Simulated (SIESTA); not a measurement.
**Cu2S under changes of volume**

One of the cells (14.554 Å³/atom); the others are scaled copies at fixed shape and fractional positions:

```
Cu S
1.0
     0.00000    2.79487    2.79487
     2.79487    0.00000    2.79487
     2.79487    2.79487    0.00000
Cu S
2 1
Direct
  0.25000 0.25000 0.25000
  0.75000 0.75000 0.75000
  0.00000 0.00000 0.00000
```

The cell comes from a database or a generator and needn't be the stable form of this composition.

| Item | Value |
| --- | --- |
| Program | SIESTA 5.4.2 |
| Functional | PBE |
| Potentials or basis | PseudoDojo 0.4 standard (PBE files) |
| Basis | DZP (energy shift 0.003 Ry; two zetas on semicore shells) |
| Grid cutoff | 800 Ry |
| Energy shift | 0.003 Ry |
| k mesh | 8 × 8 × 8 |
| Occupations | fermi-dirac, width 0.05 eV |
| Spin | no spin polarisation |

```tsv
volume (Å³/atom)	energy over the lowest point (meV/atom)	pressure (GPa)
13.413	34.15	10.1
13.698	?	?
13.984	8.52	4.6
14.554	0.00	0.3
14.840	1.02	-1.4
15.125	5.02	-3.0
```

What does the run at 13.698 Å³/atom give?

Energy over the lowest point 18.78 meV/atom; pressure 7.2 GPa.

Worked out: A Birch-Murnaghan fit of order 3 (a polynomial in V^(-2/3)) to the other rows has its minimum at 14.61 Å³/atom with B0 = V·E''(V) = 95 GPa and B' = 5.0. It gives 18.96 meV/atom at 13.698 Å³/atom, against the run's 18.78, and -dE/dV = 7.1 GPa, against 7.2.

Energies are extrapolated to zero smearing.

Caveats: short orbitals over semicore shells can move pressures by several GPa; the basis of atomic orbitals isn't converged, which shifts pressures, moduli and gaps; the run has no spin polarisation.

Time and hardware: 6 timed runs behind this (PBE single point; inputs of 3 atoms) needed 29 to 40 s of wall time each (median 33 s), on one thread of AMD EPYC 9R45 (Zen 5). Launch command of the longest: `siesta < Cu2S.fdf > Cu2S.out 2>&1`. The hosts were shared with other jobs.
